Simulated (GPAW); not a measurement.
The system is Au.

```
Au
1.0
    -1.65727    1.65727    1.65727
     1.65727   -1.65727    1.65727
     1.65727    1.65727   -1.65727
Au
1
Direct
  0.00000 0.00000 0.00000
```

This isn't the form of Au at room conditions, which is fcc.

```yaml
Program: GPAW 26.7.0
Task: relaxation of cell and atoms
Functional: PBEsol
Dispersion: D3
Potentials_or_basis: PAW data sets generated in the run's folder for this functional
Cutoff: 600 eV
Basis: pw
k_mesh: 11 × 11 × 11
Occupations: fermi-dirac, width 0.05 eV
Spin: no spin polarisation
```

At the start: pressure -9.1 GPa; volume 18.21 Å³/atom.

Task: Where does the relaxation end?

Result: Over 4 steps the energy falls by 35.6 meV/atom and the volume is 17.05 Å³/atom (-6.4 %); space group Im-3m (No. 229, to 0.05 Å).

The path:
```tsv
step	energy change (eV)	largest force (eV/Å)	pressure (GPa)	volume (Å³)
1	0.0000	0.0000	-9.08	18.21
2	-0.0314	0.0000	-3.42	17.42
3	-0.0355	0.0000	0.54	16.99
4	-0.0356	0.0000	-0.03	17.05
```

Final structure:
```yaml
crystal:
  lattice:
    - [-1.62131, 1.62131, 1.62131]
    - [1.62131, -1.62131, 1.62131]
    - [1.62131, 1.62131, -1.62131]
  atoms:
    - { symbol: Au, position: [0.00000, 0.00000, 0.00000] }
```

Caveat: with this Au data set, volumes or pressures lay over 1.5 % or 2 GPa off other programs in two to four cells of ten; the real-space grid changes only in steps as the cell moves; pairwise dispersion overbinds metals, which lowers pressure and volume.

The PBEsol+D3 cell relaxation behind this took 36 s of wall time on one thread of Arm Neoverse V1. The host was shared, so the time is rough.
